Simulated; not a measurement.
# NiO2 (C2/m): bands and what follows from them, part 2 of 3

What do the bands of NiO2 (C2/m) imply? The runs give effective masses and transport coefficients.

DFT PBE+U (U_eff = 4.2 eV on Ni 3d), scalar-relativistic, plane waves, PAW.

## (3) Levels about the band edges

input.yaml

```yaml
crystal:
  lattice:
    - [2.4305314204, -1.4036386086, -0.0009409567]
    - [2.4305314204, 1.4036386086, -0.0009409567]
    - [-1.6043401089, 0.0, 4.5503062301]
  atoms:
    - { symbol: Ni, position: [0.0, 0.0, 0.0], spin: 0.05 }
    - { symbol: O, position: [0.7356870225, 0.7356870225, 0.2093168892] }
    - { symbol: O, position: [0.2643129775, 0.2643129775, 0.7906831108] }
basis:
  ecutwfc: 420
  ecutrho_ratio: 4
kpoints:
  mp_grid: { grid: [10, 10, 6] }
hamiltonian:
  xc: pbe
  hubbard: { sites: [{ species: Ni, l: d, u_eff: 4.2 }] }
scf:
  occupations: { method: gaussian, width: 0.05 }
  lower_state_search: "off"
output:
  forces: true
  stress: true
  eigenvalues: true
  populations: true
  hubbard: { sites: [{ species: Ni, l: d }] }
  eigenstates:
    kpoints:
      - [0.083333333, 0.208333333, -0.071428571]
      - [0.087975306, 0.212975306, -0.074492635]
      - [0.07869136, 0.20369136, -0.068364508]
      - [0.080652581, 0.211014086, -0.071428571]
      - [0.086014086, 0.205652581, -0.071428571]
      - [0.083331536, 0.208331536, -0.062738127]
      - [0.08333513, 0.20833513, -0.080119016]
      - [0.084720126, 0.213511282, -0.073595192]
      - [0.081946541, 0.203155385, -0.069261951]
      - [0.086614433, 0.211614433, -0.067450119]
      - [0.080052233, 0.205052233, -0.075407023]
      - [0.081436484, 0.210227641, -0.065283499]
      - [0.085230182, 0.206439026, -0.077573644]
      - [0.084464607, 0.212560073, -0.068180179]
      - [0.08220206, 0.204106593, -0.074676964]
      - [0.291666667, 0.291666667, -0.5]
      - [0.29630864, 0.29630864, -0.503064064]
      - [0.287024694, 0.287024694, -0.496935936]
      - [0.288985914, 0.294347419, -0.5]
      - [0.294347419, 0.288985914, -0.5]
      - [0.29166487, 0.29166487, -0.491309555]
      - [0.291668464, 0.291668464, -0.508690445]
      - [0.293053459, 0.296844615, -0.50216662]
      - [0.290279874, 0.286488718, -0.49783338]
      - [0.294947767, 0.294947767, -0.496021548]
      - [0.288385567, 0.288385567, -0.503978452]
      - [0.289769818, 0.293560974, -0.493854928]
      - [0.293563516, 0.289772359, -0.506145072]
      - [0.29279794, 0.295893407, -0.496751608]
      - [0.290535393, 0.287439927, -0.503248392]
    de_dk: true
    e_range: [-1.272731356662, 1.260852955014]
magnetization:
  spin_polarized: true
checkpoint:
  read: start.run
  write: ck
  compress: false
  write_wavefunctions: false
  write_every: 100000
```

It reads its starting density from start.run, saved by an earlier run on this cell.

Started as:

```console
dft run input.yaml --threads 4 --pin off --max-ram 9216MiB --backend cpu --events-out ev --progress --plain --runs-dir out
```

The program printed:

```text
Warning: RAYON_NUM_THREADS=4 ignored (pool sized by the plan → 4); use --threads N
Ni: projections on atomic orbitals take those of the free atom [Ne] 3s2 3p6 3d8 4s2, of charge +0.00 (hamiltonian.pseudopotentials.projection_atoms); the dataset's partial waves leave at most 1.6e-6 of an orbital's norm unspanned inside its sphere
O: projections on atomic orbitals take those of the free atom [He] 2s2 2p4, of charge +0.00 (hamiltonian.pseudopotentials.projection_atoms); the dataset's partial waves leave at most 1.9e-8 of an orbital's norm unspanned inside its sphere
[... 9 set-up lines as earlier in the session ...]
Crystal: 3 atoms, lattice volume = 31.043 Å³
Basis set: ecut = 420 eV, 613 PW (Γ), exchange–correlation on 40×40×72 points (8 copies of the dense FFT grid, shifted against one another)
Bands: 20, of which v1, the nominal top of the filled ones, is band 15 counted from 1 (14 counted from 0)
[... 2 set-up lines as earlier in the session ...]
Magnetic group: BNS 12.58 (UNI 65), of the structure as read, at distance tolerance 3.1e-5 Å
k-points: 172 of 600
[... 6 set-up lines as earlier in the session ...]
Starting moments: Σ|m| = 0.05 μB on 1 of 3 sites; this step starts from the density that it was given
[... 2 set-up lines as earlier in the session ...]
iter 1 solved again at ethr=6.76e-8 eV; its pass at ethr=3.10e-3 eV (dr2=2.03e-5 eV) is discarded
SCF iter   1: F=—  HF=-6969.533912 eV  |F-HF|=—  |Δ(HF+E_count)|=         —  Δρ=9.63e-7 (↑9.24e-7 ↓9.63e-7)  dr2=8.33e-10  dr2_m=3.26e-13  M=0.000 μB ∫|m|=0.000 μB  β_m=0.30  ethr=6.76e-8  ⟨swp⟩=4.0  Hψ=50960  notcnv=0
eigensolver tolerance schedule: the retry pair's looser diagonalisation over-reported the residual by 24337.12 of it (diagonalisation noise at 1.13 of the residual, at the tolerance the schedule requests for it); recorded, not acted on — ethr = c·dr2/N_el stays at c = 1.0e-1
preconditioner: auto → none  [insulator: Δε(μ)=1.344 eV  Ē_g=14.856 eV  σ=0.050 eV  W_gap=1.00  n_scr=8 (ndim 8)  ℏωp=31.3 eV  f_vac=0.193  D(μ)=0.00/eV (n_scr^D=0)  ε∞_Penn≈5.4]
SCF iter   2: F=—  HF=-6969.533912 eV  |F-HF|=—  |Δ(HF+E_count)|=   7.17e-7  Δρ=1.26e-6 (↑1.26e-6 ↓1.20e-6)  dr2=1.36e-9  dr2_m=2.93e-13  M=0.000 μB ∫|m|=0.000 μB  β_m=0.30  ethr=2.78e-12  ⟨swp⟩=3.6  Hψ=16891  notcnv=0
SCF iter   3: F=—  HF=-6969.533912 eV  |F-HF|=—  |Δ(HF+E_count)|=  1.42e-10  Δρ=3.79e-7 (↑3.44e-7 ↓3.79e-7)  dr2=1.45e-10  dr2_m=2.80e-13  M=0.000 μB ∫|m|=0.000 μB  β_m=0.23  ethr=2.78e-12  ⟨swp⟩=2.3  Hψ=9288  notcnv=0
SCF iter   4: F=—  HF=-6969.533912 eV  |F-HF|=—  |Δ(HF+E_count)|=  1.82e-11  Δρ=2.64e-7 (↑2.64e-7 ↓2.28e-7)  dr2=5.43e-11  dr2_m=2.73e-13  M=0.000 μB ∫|m|=0.000 μB  β_m=0.61  ethr=1.00e-12  ⟨swp⟩=1.0  Hψ=6880  notcnv=0
SCF iter   5: F=-6969.533912 eV  HF=-6969.533912 eV  |F-HF|=0.00e0  |Δ(HF+E_count)|=  5.46e-12  Δρ=7.22e-8 (↑7.22e-8 ↓3.22e-8)  dr2=1.82e-12  dr2_m=2.07e-13  M=0.000 μB ∫|m|=0.000 μB  ethr=1.00e-12  ⟨swp⟩=5.0  Hψ=30934  notcnv=0
WARN: the starting moments were not kept: the SCF closed with an absolute magnetisation of 2.5e-6 μB, where they sum to 0.05 μB in size (1 site). That is at most 0.1 of that sum. Measured as dr2_m measures the in/out step, that magnetisation stands 5.4e-12 eV from none, at or under the dr2_threshold of 1.0e-11 eV: it is no larger than a step whose dr2_m would equal this threshold. The system may hold no moment; this SCF shows only that its start led to no more than that. This SCF took its magnetisation from a saved state (the deck's checkpoint.read, a session's seed or a resume), or from the single point or search that the run made first, and not from the starting moments. Where the run's atoms have moved since that state, how it is taken is a key of its own (checkpoint.density_extrapolation: follow_atoms, where typed, takes the whole of its magnetisation to them with its atoms, but for some exceptions; the density_extrapolation keyword of a session's seed is the same key). To be rid of a resumed run's state, run its deck in a fresh run directory. To be rid of the state of a single point that the run made first, give starting moments in the input or, where a deck that gives them still makes one, type scf.lower_state_search: off. To try another start, run it without that state.
SCF 1 converged in 5 iterations: F = -6969.533912 eV  dr2 = 1.82e-12
NSCF: frozen V_eff on 30 k-points
SCF converged after 5 iterations
Magnetization: 0.0000 μB (15.0000 up, 15.0000 down)
Absolute magnetization: 0.0000 μB (∫|ρ↑−ρ↓|, with the PAW one-centre terms)
Spin contamination: 0.0000 ħ² per cell (⟨S²⟩ above its minimum at these occupations)
Per-site moments (μB) at R_I (Å): [(1.1761051740328034e-6, 0.7752832719302445), (-5.523548943666969e-7, 0.7752832719302445), (-5.523548943874701e-7, 0.7752832719302445)]
Free energy (F): -6969.533912 eV
Harris-Foulkes:  -6969.533912 eV  (|F-HF|=0.00e0)
Internal energy: -6969.533912 eV  (E = F + TS)
E sigma→0 (E₀):  -6969.533912 eV
Fermi energy:    7.614160 eV
--- Per-component energies (eV) ---
  E_band       = -508.394010
  E_kinetic    = 623.650249
  E_local      = -5959.241671  (includes V_loc(G=0)·N_el)
  E_nonlocal   = 723.349693
  E_hartree    = 2494.790626
  E_xc         = -230.872864
  E_vxc        = -295.675015  (∫ρ·V_xc dr)
  E_hubbard    = 2.165947  (on-site DFT+U / exact-exchange correction)
  E_vhub       = -12.856994  (the Hubbard potential's part of the band-sum identity)
  E_paw        = -1935.107223  (= ΣΔE_a)
  E_vpaw       = -577.206337  (= ΣTr[D̂ρ^β])
  E_aug_tail   = 0.004795  (compensation charges beyond the density's cutoff)
  E_ewald      = -2688.273464
  E_smearing   = -0.000000  (= −TS)
  E_closure    = -0.000000  (closes the sum)
  Σ components = -6969.533912   (vs F -6969.533912, Δ=0.00e0)
--- Forces (eV/Å), atoms counted from 1 ---
  atom   1  Ni     0.00000000     0.00000000    -0.00000000
  atom   2  O      0.00904497     0.00000000    -0.00638586
  atom   3  O     -0.00904497    -0.00000000     0.00638586
  max |Σ_I F_I| component: 8.67e-19 eV/Å
--- Stress (GPa, compression-positive) ---
        2.241629      -0.000000       0.073295
       -0.000000       2.260349       0.000000
        0.073295       0.000000       2.340232
  P = ⅓ Tr σ = 2.2807 GPa (22.807 kbar)
--- Band table (eV; the first three rows and the last of 344) ---
  k-point 0 ↑: bands = ["-96.5558", "-56.9980", "-56.9969", "-56.7106", "-12.1398", "-9.7167", "0.8516", "1.6623", "1.6645", "3.7717", "3.7750", "5.9392", "6.3683", "6.3710", "6.7636", "9.5667", "9.5690", "15.1519", "18.5180", "22.6482"]
  k-point 1 ↑: bands = ["-96.5558", "-56.9980", "-56.9969", "-56.7106", "-12.1090", "-9.7722", "0.9912", "1.6645", "1.6666", "3.7741", "3.7773", "5.8415", "6.3543", "6.3576", "6.6330", "9.5737", "9.5769", "15.4928", "18.4489", "22.4774"]
  k-point 2 ↑: bands = ["-96.5558", "-56.9980", "-56.9969", "-56.7106", "-12.0435", "-9.8864", "1.2985", "1.6693", "1.6709", "3.7789", "3.7822", "5.5566", "6.3253", "6.3301", "6.4462", "9.5882", "9.5930", "16.3435", "18.1201", "22.1398"]
  k-point 171 ↓: bands = ["-96.5514", "-57.0459", "-57.0099", "-56.7035", "-10.2213", "-10.2180", "0.3316", "2.4719", "2.7380", "2.9382", "3.9931", "4.4517", "4.7847", "5.4100", "5.4407", "8.7731", "9.4298", "20.3474", "20.7886", "21.7497"]
Occupation matrices written to <dir>
--- Löwdin populations: 3 sites ---
  site symbol       q [e]    m [muB]
     0     Ni     16.7573     0.0000
     1      O      6.5648    -0.0000
     2      O      6.5648    -0.0000
  spilling = 0.003769 (of n_electrons = 30.000000)
--- Occupation matrices: 1 shell (run DFT+U table (all-electron-ortho-atomic); ε = 3.60e-5) ---
  Ni0 d_3D: site group C2h (2/m)
  Ni0 d_3D up     Tr n = 4.0926  λ = 0.558 0.558 0.991 0.993 0.993  [yz 0.61 Bg(1.00) | xz 0.61 Ag(1.00) | z2 1.00 Ag(1.00) | 2× xy 0.30 Ag(0.50)]
  Ni0 d_3D dn     Tr n = 4.0926  λ = 0.558 0.558 0.991 0.993 0.993  [yz 0.61 Bg(1.00) | xz 0.61 Ag(1.00) | z2 1.00 Ag(1.00) | 2× xy 0.30 Ag(0.50)]
  Tr n, λ and their labels are of the run-group-symmetrised matrices; stabiliser: 8 of 8 elements of G0×{1,Θ} (closed), max defect 1.3e-6 at τ = 7.6e-6
```

Wall time 4.2 s (4 threads of Arm Neoverse V2, shared host); peak memory 0.48 GiB.

In short: volume 10.348 Å³/atom, pressure 2.28 GPa, gap on the mesh 1.34 eV, no moment left.

## (4) Levels about the band edges

input.yaml

```yaml
crystal:
  lattice:
    - [2.4305314204, -1.4036386086, -0.0009409567]
    - [2.4305314204, 1.4036386086, -0.0009409567]
    - [-1.6043401089, 0.0, 4.5503062301]
  atoms:
    - { symbol: Ni, position: [0.0, 0.0, 0.0], spin: 0.05 }
    - { symbol: O, position: [0.7356870225, 0.7356870225, 0.2093168892] }
    - { symbol: O, position: [0.2643129775, 0.2643129775, 0.7906831108] }
basis:
  ecutwfc: 420
  ecutrho_ratio: 4
kpoints:
  mp_grid: { grid: [10, 10, 6] }
hamiltonian:
  xc: pbe
  hubbard: { sites: [{ species: Ni, l: d, u_eff: 4.2 }] }
scf:
  occupations: { method: gaussian, width: 0.05 }
  lower_state_search: "off"
output:
  forces: true
  stress: true
  eigenvalues: true
  populations: true
  hubbard: { sites: [{ species: Ni, l: d }] }
  eigenstates:
    kpoints:
      - [0.095823515, 0.201061103, -0.093198342]
      - [0.100465489, 0.205703076, -0.096262405]
      - [0.091181542, 0.19641913, -0.090134278]
      - [0.093142763, 0.203741855, -0.093198342]
      - [0.098504268, 0.198380351, -0.093198342]
      - [0.095821718, 0.201059306, -0.084507897]
      - [0.095825313, 0.2010629, -0.101888786]
      - [0.097210308, 0.206239052, -0.095364962]
      - [0.094436723, 0.195883154, -0.091031721]
      - [0.099104615, 0.204342203, -0.08921989]
      - [0.092542416, 0.197780003, -0.097176794]
      - [0.093926667, 0.20295541, -0.087053269]
      - [0.097720364, 0.199166796, -0.099343414]
      - [0.096954789, 0.205287843, -0.089949949]
      - [0.094692242, 0.196834363, -0.096446734]
      - [0.279172629, 0.279172968, -0.501592003]
      - [0.283814602, 0.283814941, -0.504656067]
      - [0.274530656, 0.274530995, -0.498527939]
      - [0.276491877, 0.28185372, -0.501592003]
      - [0.281853381, 0.276492216, -0.501592003]
      - [0.279170832, 0.279171171, -0.492901559]
      - [0.279174426, 0.279174765, -0.510282448]
      - [0.280559422, 0.284350917, -0.503758624]
      - [0.277785837, 0.273995019, -0.499425383]
      - [0.282453729, 0.282454068, -0.497613551]
      - [0.275891529, 0.275891868, -0.505570455]
      - [0.27727578, 0.281067275, -0.495446931]
      - [0.281069478, 0.27727866, -0.507737076]
      - [0.280303903, 0.283399708, -0.498343611]
      - [0.278041355, 0.274946228, -0.504840396]
    de_dk: true
    e_range: [-1.272731356662, 1.260852955014]
magnetization:
  spin_polarized: true
checkpoint:
  read: start.run
  write: ck
  compress: false
  write_wavefunctions: false
  write_every: 100000
```

The run starts from a saved state of the same cell, the folder start.run.

Started as:

```console
dft run input.yaml --threads 4 --pin off --max-ram 9216MiB --backend cpu --events-out ev --progress --plain --runs-dir out
```

The program printed:

```text
Warning: RAYON_NUM_THREADS=4 ignored (pool sized by the plan → 4); use --threads N
Ni: projections on atomic orbitals take those of the free atom [Ne] 3s2 3p6 3d8 4s2, of charge +0.00 (hamiltonian.pseudopotentials.projection_atoms); the dataset's partial waves leave at most 1.6e-6 of an orbital's norm unspanned inside its sphere
O: projections on atomic orbitals take those of the free atom [He] 2s2 2p4, of charge +0.00 (hamiltonian.pseudopotentials.projection_atoms); the dataset's partial waves leave at most 1.9e-8 of an orbital's norm unspanned inside its sphere
[... 9 set-up lines as earlier in the session ...]
Crystal: 3 atoms, lattice volume = 31.043 Å³
Basis set: ecut = 420 eV, 613 PW (Γ), exchange–correlation on 40×40×72 points (8 copies of the dense FFT grid, shifted against one another)
Bands: 20, of which v1, the nominal top of the filled ones, is band 15 counted from 1 (14 counted from 0)
[... 2 set-up lines as earlier in the session ...]
Magnetic group: BNS 12.58 (UNI 65), of the structure as read, at distance tolerance 3.1e-5 Å
k-points: 172 of 600
[... 6 set-up lines as earlier in the session ...]
Starting moments: Σ|m| = 0.05 μB on 1 of 3 sites; this step starts from the density that it was given
[... 2 set-up lines as earlier in the session ...]
iter 1 solved again at ethr=6.76e-8 eV; its pass at ethr=3.10e-3 eV (dr2=2.03e-5 eV) is discarded
SCF iter   1: F=—  HF=-6969.533912 eV  |F-HF|=—  |Δ(HF+E_count)|=         —  Δρ=9.63e-7 (↑9.24e-7 ↓9.63e-7)  dr2=8.33e-10  dr2_m=3.26e-13  M=0.000 μB ∫|m|=0.000 μB  β_m=0.30  ethr=6.76e-8  ⟨swp⟩=4.0  Hψ=50960  notcnv=0
eigensolver tolerance schedule: the retry pair's looser diagonalisation over-reported the residual by 24337.12 of it (diagonalisation noise at 1.13 of the residual, at the tolerance the schedule requests for it); recorded, not acted on — ethr = c·dr2/N_el stays at c = 1.0e-1
preconditioner: auto → none  [insulator: Δε(μ)=1.344 eV  Ē_g=14.856 eV  σ=0.050 eV  W_gap=1.00  n_scr=8 (ndim 8)  ℏωp=31.3 eV  f_vac=0.193  D(μ)=0.00/eV (n_scr^D=0)  ε∞_Penn≈5.4]
SCF iter   2: F=—  HF=-6969.533912 eV  |F-HF|=—  |Δ(HF+E_count)|=   7.17e-7  Δρ=1.26e-6 (↑1.26e-6 ↓1.20e-6)  dr2=1.36e-9  dr2_m=2.93e-13  M=0.000 μB ∫|m|=0.000 μB  β_m=0.30  ethr=2.78e-12  ⟨swp⟩=3.6  Hψ=16891  notcnv=0
SCF iter   3: F=—  HF=-6969.533912 eV  |F-HF|=—  |Δ(HF+E_count)|=  1.42e-10  Δρ=3.79e-7 (↑3.44e-7 ↓3.79e-7)  dr2=1.45e-10  dr2_m=2.80e-13  M=0.000 μB ∫|m|=0.000 μB  β_m=0.23  ethr=2.78e-12  ⟨swp⟩=2.3  Hψ=9288  notcnv=0
SCF iter   4: F=—  HF=-6969.533912 eV  |F-HF|=—  |Δ(HF+E_count)|=  1.82e-11  Δρ=2.64e-7 (↑2.64e-7 ↓2.28e-7)  dr2=5.43e-11  dr2_m=2.73e-13  M=0.000 μB ∫|m|=0.000 μB  β_m=0.61  ethr=1.00e-12  ⟨swp⟩=1.0  Hψ=6880  notcnv=0
SCF iter   5: F=-6969.533912 eV  HF=-6969.533912 eV  |F-HF|=0.00e0  |Δ(HF+E_count)|=  5.46e-12  Δρ=7.22e-8 (↑7.22e-8 ↓3.22e-8)  dr2=1.82e-12  dr2_m=2.07e-13  M=0.000 μB ∫|m|=0.000 μB  ethr=1.00e-12  ⟨swp⟩=5.0  Hψ=30934  notcnv=0
WARN: the starting moments were not kept: the SCF closed with an absolute magnetisation of 2.5e-6 μB, where they sum to 0.05 μB in size (1 site). That is at most 0.1 of that sum. Measured as dr2_m measures the in/out step, that magnetisation stands 5.4e-12 eV from none, at or under the dr2_threshold of 1.0e-11 eV: it is no larger than a step whose dr2_m would equal this threshold. The system may hold no moment; this SCF shows only that its start led to no more than that. This SCF took its magnetisation from a saved state (the deck's checkpoint.read, a session's seed or a resume), or from the single point or search that the run made first, and not from the starting moments. Where the run's atoms have moved since that state, how it is taken is a key of its own (checkpoint.density_extrapolation: follow_atoms, where typed, takes the whole of its magnetisation to them with its atoms, but for some exceptions; the density_extrapolation keyword of a session's seed is the same key). To be rid of a resumed run's state, run its deck in a fresh run directory. To be rid of the state of a single point that the run made first, give starting moments in the input or, where a deck that gives them still makes one, type scf.lower_state_search: off. To try another start, run it without that state.
SCF 1 converged in 5 iterations: F = -6969.533912 eV  dr2 = 1.82e-12
NSCF: frozen V_eff on 30 k-points
SCF converged after 5 iterations
Magnetization: 0.0000 μB (15.0000 up, 15.0000 down)
Absolute magnetization: 0.0000 μB (∫|ρ↑−ρ↓|, with the PAW one-centre terms)
Spin contamination: 0.0000 ħ² per cell (⟨S²⟩ above its minimum at these occupations)
Per-site moments (μB) at R_I (Å): [(1.1761051740328034e-6, 0.7752832719302445), (-5.523548943666969e-7, 0.7752832719302445), (-5.523548943874701e-7, 0.7752832719302445)]
Free energy (F): -6969.533912 eV
Harris-Foulkes:  -6969.533912 eV  (|F-HF|=0.00e0)
Internal energy: -6969.533912 eV  (E = F + TS)
E sigma→0 (E₀):  -6969.533912 eV
Fermi energy:    7.614160 eV
--- Per-component energies (eV) ---
  E_band       = -508.394010
  E_kinetic    = 623.650249
  E_local      = -5959.241671  (includes V_loc(G=0)·N_el)
  E_nonlocal   = 723.349693
  E_hartree    = 2494.790626
  E_xc         = -230.872864
  E_vxc        = -295.675015  (∫ρ·V_xc dr)
  E_hubbard    = 2.165947  (on-site DFT+U / exact-exchange correction)
  E_vhub       = -12.856994  (the Hubbard potential's part of the band-sum identity)
  E_paw        = -1935.107223  (= ΣΔE_a)
  E_vpaw       = -577.206337  (= ΣTr[D̂ρ^β])
  E_aug_tail   = 0.004795  (compensation charges beyond the density's cutoff)
  E_ewald      = -2688.273464
  E_smearing   = -0.000000  (= −TS)
  E_closure    = -0.000000  (closes the sum)
  Σ components = -6969.533912   (vs F -6969.533912, Δ=0.00e0)
--- Forces (eV/Å), atoms counted from 1 ---
  atom   1  Ni     0.00000000     0.00000000    -0.00000000
  atom   2  O      0.00904497     0.00000000    -0.00638586
  atom   3  O     -0.00904497    -0.00000000     0.00638586
  max |Σ_I F_I| component: 8.67e-19 eV/Å
--- Stress (GPa, compression-positive) ---
        2.241629      -0.000000       0.073295
       -0.000000       2.260349       0.000000
        0.073295       0.000000       2.340232
  P = ⅓ Tr σ = 2.2807 GPa (22.807 kbar)
--- Band table (eV; the first three rows and the last of 344) ---
  k-point 0 ↑: bands = ["-96.5558", "-56.9980", "-56.9969", "-56.7106", "-12.1398", "-9.7167", "0.8516", "1.6623", "1.6645", "3.7717", "3.7750", "5.9392", "6.3683", "6.3710", "6.7636", "9.5667", "9.5690", "15.1519", "18.5180", "22.6482"]
  k-point 1 ↑: bands = ["-96.5558", "-56.9980", "-56.9969", "-56.7106", "-12.1090", "-9.7722", "0.9912", "1.6645", "1.6666", "3.7741", "3.7773", "5.8415", "6.3543", "6.3576", "6.6330", "9.5737", "9.5769", "15.4928", "18.4489", "22.4774"]
  k-point 2 ↑: bands = ["-96.5558", "-56.9980", "-56.9969", "-56.7106", "-12.0435", "-9.8864", "1.2985", "1.6693", "1.6709", "3.7789", "3.7822", "5.5566", "6.3253", "6.3301", "6.4462", "9.5882", "9.5930", "16.3435", "18.1201", "22.1398"]
  k-point 171 ↓: bands = ["-96.5514", "-57.0459", "-57.0099", "-56.7035", "-10.2213", "-10.2180", "0.3316", "2.4719", "2.7380", "2.9382", "3.9931", "4.4517", "4.7847", "5.4100", "5.4407", "8.7731", "9.4298", "20.3474", "20.7886", "21.7497"]
Occupation matrices written to <dir>
--- Löwdin populations: 3 sites ---
  site symbol       q [e]    m [muB]
     0     Ni     16.7573     0.0000
     1      O      6.5648    -0.0000
     2      O      6.5648    -0.0000
  spilling = 0.003769 (of n_electrons = 30.000000)
--- Occupation matrices: 1 shell (run DFT+U table (all-electron-ortho-atomic); ε = 3.60e-5) ---
  Ni0 d_3D: site group C2h (2/m)
  Ni0 d_3D up     Tr n = 4.0926  λ = 0.558 0.558 0.991 0.993 0.993  [yz 0.61 Bg(1.00) | xz 0.61 Ag(1.00) | z2 1.00 Ag(1.00) | 2× xy 0.30 Ag(0.50)]
  Ni0 d_3D dn     Tr n = 4.0926  λ = 0.558 0.558 0.991 0.993 0.993  [yz 0.61 Bg(1.00) | xz 0.61 Ag(1.00) | z2 1.00 Ag(1.00) | 2× xy 0.30 Ag(0.50)]
  Tr n, λ and their labels are of the run-group-symmetrised matrices; stabiliser: 8 of 8 elements of G0×{1,Θ} (closed), max defect 1.3e-6 at τ = 7.6e-6
```

Wall time 4.3 s (4 threads of Arm Neoverse V2, shared host); peak memory 0.48 GiB.

Read off: volume 10.348 Å³/atom, pressure 2.28 GPa, gap on the mesh 1.34 eV, no moment left.

## (5) Masses at the band edges

Effective masses from the curvatures, in electron masses (holes for the valence edge):

```
      edge  band from the edge  degeneracy     x     y     z  [110]  [111]
   valence                   1           1  2.18  3.57  7.93   1.59   2.07
conduction                   1           1  0.61  1.06  1.26   0.77   0.84
```

The edges lie at k = (0.10, 0.20, -0.09) and (0.28, 0.28, -0.50).

[end of part 2 of 3]
